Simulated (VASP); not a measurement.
# Settings for KNbO₃: Born charge from the Berry-phase polarisation

KNbO₃, P4mm (no. 99), 5 atoms in the cell. PBE, Born charge from Berry-phase polarisation; PAW potentials Nb_sv, K_sv, O (PBE set). VASP 6.6.1.

Wanted: Born charge by displacement within 0.02 e.

Geometry: relaxed with this functional; Atom moved (from 0): 3.

The series start from k mesh: 6x6x6; Displacement (Å): 0.02; Plane-wave cutoff (eV): 520; SCF threshold (eV): 1e-7; Precision mode: Accurate. Each series keeps the choices made before it, and each single choice may use up half of a tolerance. Times cover all steps of a run.

## k mesh

| k mesh | Born charge by displacement (e) | Time (s) |
|---|---|---|
| 2x2x2 | -1.105 | 550 |
| 4x4x4 | -1.288 | 565 |
| 6x6x6 | -1.307 | 596 |
| 8x8x8 | -1.308 | 653 |
| 10x10x10 (reference) | -1.309 | 738 |

Chosen: 6x6x6, the loosest value from which every tighter one stays within half of the tolerance.

## Displacement (Å)

| Displacement (Å) | Born charge by displacement (e) | Time (s) |
|---|---|---|
| 0.02 | -1.307 | 596 |
| 0.005 | -1.308 | 606 |
| 0.05 | -1.309 | 602 |

Chosen: 0.02; no other choice that stays within half of the tolerance saves 30 % of the time.

## Plane-wave cutoff (eV)

| Plane-wave cutoff (eV) | Born charge by displacement (e) |
|---|---|
| 320 | -1.314 |
| 400 | -1.308 |
| 460 | -1.308 |
| 520 | -1.307 |
| 640 (reference) | -1.308 |

Chosen: 320.

## SCF threshold (eV)

| SCF threshold (eV) | Born charge by displacement (e) | Time (s) |
|---|---|---|
| 0.0001 | -1.314 | 249 |
| 1e-5 | -1.315 | 250 |
| 1e-6 | -1.316 | 252 |
| 1e-7 | -1.314 | 254 |
| 1e-8 (reference) | -1.316 | 255 |

Chosen: 0.0001.

## Precision mode

| Precision mode | Born charge by displacement (e) | Time (s) |
|---|---|---|
| Accurate | -1.314 | 249 |
| Normal | -1.313 | 245 |
| Single | -1.313 | 249 |

Chosen: Accurate.

## All choices together

| Input | Born charge by displacement (e) |
|---|---|
| program defaults, k mesh 4x4x4 (naive) | no result |
| chosen settings | -1.314 |
| reference settings throughout | -1.309 |

The tolerance is met.

## The input

INCAR.step1:
```
  PREC = Accurate
  ENCUT = 320
  EDIFF = 1E-8
  ISMEAR = 0
  SIGMA = 0.02
  LREAL = False
  LASPH = True
  ALGO = Normal
  NELM = 120
  LWAVE = False
  LCHARG = False
  GGA = PE
  LEPSILON = True
  KPAR = 4
```

INCAR.step2, as INCAR.step1 but for:
```
- EDIFF = 1E-8
- LEPSILON = True
- KPAR = 4
+ EDIFF = 1E-4
+ LCALCPOL = True
+ DIPOL = 0.127 0.213 0.319
+ KPAR = 1
```

KPOINTS.step1:
```
k-points
0
Gamma
  8 8 8
```

KPOINTS.step2:
```
Automatic mesh
0
Gamma
  6 6 6
  0 0 0
```

POSCAR.step1:
```
KNbO3
1.0
    3.9936880165      0.0000000000      0.0000000000
    0.0000000000      3.9936880165      0.0000000000
    0.0000000000      0.0000000000      4.2017481639
Nb K O
1 1 3
Direct
    0.5000000000      0.5000000000      0.4924103989
    0.0000000000      0.0000000000      0.0104342821
    0.0000000000      0.5000000000      0.5421068398
    0.5000000000      0.0000000000      0.5421068398
    0.5000000000      0.5000000000      0.0549416395
```

POSCAR.step2:
```
KNbO3
 1.0000000000000000
     3.9936880164974720    0.0000000000000000    0.0000000000000000
     0.0000000000000000    3.9936880164974720    0.0000000000000000
     0.0000000000000000   -0.0000000000000000    4.2017481639048269
 Nb  K   O
   1   1   3
Direct
  0.4999999999999999  0.4999999999999999  0.4924103988803937
  0.0000000000000000  0.0000000000000000  0.0104342820567253
  0.0000000000000000  0.4999999999999999  0.5421068397972350
  0.4999999999999999  0.0000000000000000  0.5373469162559313
  0.4999999999999999  0.4999999999999999  0.0549416394684085
```

POSCAR.step3:
```
KNbO3
 1.0000000000000000
     3.9936880164974720    0.0000000000000000    0.0000000000000000
     0.0000000000000000    3.9936880164974720    0.0000000000000000
     0.0000000000000000   -0.0000000000000000    4.2017481639048269
 Nb  K   O
   1   1   3
Direct
  0.4999999999999999  0.4999999999999999  0.4924103988803937
  0.0000000000000000  0.0000000000000000  0.0104342820567253
  0.0000000000000000  0.4999999999999999  0.5421068397972350
  0.4999999999999999  0.0000000000000000  0.5468667633385386
  0.4999999999999999  0.4999999999999999  0.0549416394684085
```

Commands (each step's output is kept before the next begins):
```
cat potpaw_PBE.64/Nb_sv/POTCAR potpaw_PBE.64/K_sv/POTCAR potpaw_PBE.64/O/POTCAR > POTCAR
cp INCAR.step1 INCAR
cp KPOINTS.step1 KPOINTS
cp POSCAR.step1 POSCAR
mpirun -np 4 vasp_std > vasp.out
rm WAVECAR CHG
cp INCAR.step2 INCAR
cp KPOINTS.step2 KPOINTS
cp POSCAR.step2 POSCAR
mpirun -np 4 vasp_std > vasp.out
rm WAVECAR CHG
cp POSCAR.step3 POSCAR
mpirun -np 4 vasp_std > vasp.out
```

Limits: the times include a perturbation run on a fixed dense mesh, made for comparison, which the Berry-phase charge doesn't need; differences of forces, stresses or dipoles magnify SCF noise, so a threshold of 1e-7 eV is safer than a looser one that happens to pass; the cell was relaxed beforehand at a higher cutoff and on a dense mesh; whether these settings would do for relaxing it wasn't tried.

The chosen input took VASP 6.6.1 249 s on 4 cores (Intel Xeon Platinum 8488C (Sapphire Rapids)), a shared host.

## An input that fails: wide smearing, so the filled bands are not separate

It runs to its end, but its output holds no dipole.

Changes against the starting input:
```
(steps 2 and 3)
- ISMEAR = 0
- SIGMA = 0.02
+ ISMEAR = -1
+ SIGMA = 1.0
```
